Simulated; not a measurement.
ZrH2 under pressure: fit and missing row

ZrH2, I4/mmm, a = 3.535 Å, c = 4.417 Å. The structure is a COD entry; whether it is the stable form wasn't checked. The program: PBE, PAW, 420 eV, Γ-centred 16×16×16 mesh on 3 atoms, Gaussian smearing 0.10 eV; no spin polarisation. Cell and atoms are relaxed at each pressure, and no other structure is tried, so the rows at high pressure may lie past a change of phase.

| V (Å³/atom) | P (GPa) |
| --- | --- |
| ? | 90.00 |
| 7.183 | 49.99 |
| 7.939 | 25.00 |
| 8.495 | 12.00 |
| 8.935 | 4.00 |
| 9.129 | 1.00 |
| 9.198 | 0.00 |
| 9.270 | -1.01 |

Task: Take V0 = 9.198 Å³/atom, fit the third-order Birch–Murnaghan form to the other rows, and predict the missing volume.

Result: With the Eulerian strain f = ½[(V0/V)^(2/3) − 1] and y = P/[3f(1 + 2f)^(5/2)], the form is the line y = B0 + 1.5 B0 (B0′ − 4) f. Rows (f, y): 0.08961, 123.1; 0.05155, 126.5; 0.02722, 128.7; 0.00976, 130.2; 0.00252, 130.6; -0.00259, 131.7. Means f = 0.02968, y = 128.47; Σ(Δf)² = 0.006252, ΣΔfΔy = -0.5620; the slope is their ratio. y = 131.1 − 89.90 f GPa, so B0 = 131.1 GPa and B0′ = 4 + 2 × (-89.90)/(3 × 131.1) = 3.54. P = 90.00 GPa is met at f = 0.13760 (y = 118.73), so V = V0 (1 + 2f)^(−3/2) = 6.387 Å³/atom. The run gave 6.382 Å³/atom, so the fit is 0.005 Å³/atom too high, a small miss on the scale of the series. The form still works here, 78 % of the fitted range beyond its end.

The mesh isn't the same in all rows (16×16×16, 18×18×18).

Run times: 8 of the runs behind this (inputs of 3 atoms) needed 25 to 69 s of wall time each (median 33 s), on one thread (processor not recorded). Among them: PBE cell relaxation, 25 s. The program was a development build.
